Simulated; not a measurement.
**BaPbO3: reading a single point**

```xyz
10
Lattice="0.0405 4.2041 4.2288 0.0405 -4.2041 4.2288 4.2003 0.0000 -4.2288" Properties=species:S:1:pos:R:3 pbc="T T T"
O     0.0405    1.8792    4.2288
O     0.0405   -1.8792    4.2288
Ba    0.0381    0.0000    2.1237
Ba    4.2431    0.0000    2.1051
Pb    2.1204    2.1020    0.0000
Pb    2.1204   -2.1020    0.0000
O     1.8956    0.0000   -0.2639
O     2.3856    0.0000    4.4927
O     2.1406   -1.8078    2.1144
O     2.1406    1.8078    2.1144
```

The numbers come from plane-wave PAW DFT: r2SCAN, no spin polarisation, 500 eV, 5×5×6 Γ-centred k points, fermi-dirac occupations (width 0.1 eV). Nothing was relaxed.

**Question.** What do density and ELF say about some of the short contacts?

**Answer.** Pb–O at 2.13 Å: least valence density 0.64 e/Å³ and ELF 0.23 there. Ba–O at 2.68 Å: least valence density 0.23 e/Å³ and ELF 0.11 there. These are pseudo-fields; inside the PAW spheres they differ from the all-electron ones.

**Question.** Which atom feels the largest force, and which way?

**Answer.** The largest is on O2 (and as large on other atoms): 0.11 eV/Å, components (0.00, 0.11, 0.00). It makes 96° with the line to a nearest neighbour, Pb5 at 2.13 Å.

**Question.** Is it stable against the elements?

**Answer.** -1.90 eV an atom against the elements' usual phases (free molecules for gases, crystals otherwise, with no correction for O₂ or N₂), so it is bound against them; other compounds may still compete. Relaxing would lower it.

**Question.** Metal or insulator?

**Answer.** Counting bands on this mesh leaves a gap of 0.24 eV, but it is narrow, so a finer mesh and a narrower smearing would have to settle it.

Origin: a database entry at a rescaled volume. Caveats: the gap is not wide against the smearing.

The run behind this (10 atoms in its input) took 69 s of wall time on one thread (processor not recorded). The program was a development build.
